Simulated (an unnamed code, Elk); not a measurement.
SrCd: Fourier components of the all-electron density

```
Sr Cd
1.0
     4.03563    0.00000    0.00000
     0.00000    4.03563    0.00000
     0.00000    0.00000    4.03563
Sr Cd
1 1
Direct
  0.50000 0.50000 0.50000
  0.00000 0.00000 0.00000
```

Atom numbers follow the list: Sr1, Cd2.

Conventional cell: a = 4.036 Å, b = 4.036 Å, c = 4.036 Å, α = 90.00°, β = 90.00°, γ = 90.00°. Sr (atom 1) has 8 Cd at 3.49 Å as nearest neighbours. Cd (atom 2) has 8 Sr at 3.49 Å as nearest neighbours.

Structure from Materials Project entry mp-30496 (possibly hypothetical), not relaxed further.

These are results of DFT, PBE, all-electron APW+lo, Dirac cores, scalar-relativistic bands (Elk 11.2.3 with local patches), not measurements.

Sampling and basis: a Γ-centred 8×8×8 k mesh, Fermi–Dirac smearing of 0.0816 eV, R·Kmax = 8 on the mean sphere radius, lmax = 10, no spin polarisation; local orbitals for empty d or f shells were added to the species files; the unnamed code's LAPW agrees with Elk's plain run of this crystal in finding no gap (where the two part, Elk's levels and gaps are left out).

|F| is in electrons for the cell listed above (2 atoms), for atoms at rest (no thermal factor, no anomalous dispersion); h k l refer to that cell's reciprocal vectors, one member of each set of equal d and |F|.

Q: List the first reflections with d and |F|.

A: 
| h k l | count | d (Å) | sin θ/λ (1/Å) | F modulus (e) |
| --- | --- | --- | --- | --- |
| 0 1 0 | 6 | 4.0356 | 0.124 | 10.04 |
| 0 1 -1 | 12 | 2.8536 | 0.175 | 71.36 |
| 1 -1 -1 | 8 | 2.3300 | 0.215 | 8.47 |
| 2 0 0 | 6 | 2.0178 | 0.248 | 63.96 |
| 1 0 2 | 24 | 1.8048 | 0.277 | 7.65 |
| 2 -1 -1 | 24 | 1.6475 | 0.303 | 58.76 |
| 2 -2 0 | 12 | 1.4268 | 0.350 | 54.76 |
| 2 1 -2 | 24 | 1.3452 | 0.372 | 6.36 |
| 3 0 0 | 6 | 1.3452 | 0.372 | 6.37 |
| 3 0 1 | 24 | 1.2762 | 0.392 | 51.58 |
| 3 1 -1 | 24 | 1.2168 | 0.411 | 5.87 |
| 2 2 2 | 8 | 1.1650 | 0.429 | 48.99 |
| 0 2 3 | 24 | 1.1193 | 0.447 | 5.45 |
| 2 -3 -1 | 48 | 1.0786 | 0.464 | 46.81 |
| 0 0 4 | 6 | 1.0089 | 0.496 | 44.95 |
| 0 4 -1 | 24 | 0.9788 | 0.511 | 4.87 |
| 3 2 2 | 24 | 0.9788 | 0.511 | 4.86 |
| 3 3 0 | 12 | 0.9512 | 0.526 | 43.33 |
| 1 1 -4 | 24 | 0.9512 | 0.526 | 43.33 |
| 3 1 -3 | 24 | 0.9258 | 0.540 | 4.67 |

Q: What is F(000)?

A: The number of electrons in the cell, 86.

Wall times with 2 atoms in the input: unnamed code, 7.3 s on one thread (processor not recorded). Some hosts were shared with other jobs. The unnamed code was a development build.
